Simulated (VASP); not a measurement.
# CaS: an input that fails (parallel tempering)

CaS, Fm-3m (no. 225), 8 atoms in the cell.

01/INCAR:
```
GGA = PE
PREC = Normal
ENCUT = 260
EDIFF = 1e-05
NELMIN = 4
NELM = 60
ALGO = Normal
LREAL = Auto
LASPH = .TRUE.
ISMEAR = 0
SIGMA = 0.05
ISYM = 0
LWAVE = .FALSE.
LCHARG = .FALSE.
IBRION = 0
NSW = 137
POTIM = 2.0
ISIF = 2
RANDOM_SEED = 227152 0 0
MDALGO = 1
ANDERSEN_PROB = 0.1
IMAGES = 3
LTEMPER = .TRUE.
NTEMPER = 5
TEBEG = 800
TEEND = 800
```

02/INCAR:
```
GGA = PE
PREC = Normal
ENCUT = 260
EDIFF = 1e-05
NELMIN = 4
NELM = 60
ALGO = Normal
LREAL = Auto
LASPH = .TRUE.
ISMEAR = 0
SIGMA = 0.05
ISYM = 0
LWAVE = .FALSE.
LCHARG = .FALSE.
IBRION = 0
NSW = 137
POTIM = 2.0
ISIF = 2
RANDOM_SEED = 227153 0 0
MDALGO = 1
ANDERSEN_PROB = 0.1
IMAGES = 3
LTEMPER = .TRUE.
NTEMPER = 5
TEBEG = 1600
TEEND = 1600
```

03/INCAR:
```
GGA = PE
PREC = Normal
ENCUT = 260
EDIFF = 1e-05
NELMIN = 4
NELM = 60
ALGO = Normal
LREAL = Auto
LASPH = .TRUE.
ISMEAR = 0
SIGMA = 0.05
ISYM = 0
LWAVE = .FALSE.
LCHARG = .FALSE.
IBRION = 0
NSW = 137
POTIM = 2.0
ISIF = 2
RANDOM_SEED = 227154 0 0
MDALGO = 1
ANDERSEN_PROB = 0.1
IMAGES = 3
LTEMPER = .TRUE.
NTEMPER = 5
TEBEG = 2400
TEEND = 2400
```

INCAR:
```
  ALGO = Normal
  ANDERSEN_PROB = 0.1
  EDIFF = 1E-5
  ENCUT = 260
  GGA = PE
  IBRION = 0
  IMAGES = 3
  ISIF = 2
  ISMEAR = 0
  ISYM = 0
  LASPH = T
  LCHARG = F
  LREAL = Auto
  LTEMPER = T
  LWAVE = F
  MDALGO = 1
  NELM = 60
  NELMIN = 4
  NSW = 137
  NTEMPER = 5
  POTIM = 2.0
  PREC = Normal
  RANDOM_SEED = 227152 0 0
  SIGMA = 0.05
  TEBEG = 800
  TEEND = 800
```

KPOINTS:
```
k-points
0
Monkhorst-Pack
  2 2 2
```

01/POSCAR:
```
CaS
1.0
    5.6860000000      0.0000000000      0.0000000000
    0.0000000000      5.6860000000      0.0000000000
    0.0000000000      0.0000000000      5.6860000000
Ca S
4 4
Direct
    0.0000000000      0.0000000000      0.0000000000
    0.0000000000      0.5000000000      0.5000000000
    0.5000000000      0.0000000000      0.5000000000
    0.5000000000      0.5000000000      0.0000000000
    0.5000000000      0.0000000000      0.0000000000
    0.5000000000      0.5000000000      0.5000000000
    0.0000000000      0.0000000000      0.5000000000
    0.0000000000      0.5000000000      0.0000000000
```

02/POSCAR:
```
CaS
1.0
    5.6860000000      0.0000000000      0.0000000000
    0.0000000000      5.6860000000      0.0000000000
    0.0000000000      0.0000000000      5.6860000000
Ca S
4 4
Direct
    0.0000000000      0.0000000000      0.0000000000
    0.0000000000      0.5000000000      0.5000000000
    0.5000000000      0.0000000000      0.5000000000
    0.5000000000      0.5000000000      0.0000000000
    0.5000000000      0.0000000000      0.0000000000
    0.5000000000      0.5000000000      0.5000000000
    0.0000000000      0.0000000000      0.5000000000
    0.0000000000      0.5000000000      0.0000000000
```

03/POSCAR:
```
CaS
1.0
    5.6860000000      0.0000000000      0.0000000000
    0.0000000000      5.6860000000      0.0000000000
    0.0000000000      0.0000000000      5.6860000000
Ca S
4 4
Direct
    0.0000000000      0.0000000000      0.0000000000
    0.0000000000      0.5000000000      0.5000000000
    0.5000000000      0.0000000000      0.5000000000
    0.5000000000      0.5000000000      0.0000000000
    0.5000000000      0.0000000000      0.0000000000
    0.5000000000      0.5000000000      0.5000000000
    0.0000000000      0.0000000000      0.5000000000
    0.0000000000      0.5000000000      0.0000000000
```

Commands:
```
cat potpaw_PBE.64/Ca_pv/POTCAR potpaw_PBE.64/S/POTCAR > POTCAR
mpirun -np 4 vasp_std > vasp.out
```

VASP stops with:
```
M_divide: can not subdivide            4 nodes by           3
```

Cause: ranks not divisible by the images.

Cost: the VASP run behind this (8 atoms in its input) lasted 0.4 s of wall time on 4 MPI ranks of Intel Xeon Platinum 8259CL (Skylake/Cascade Lake). The host was shared with other jobs.
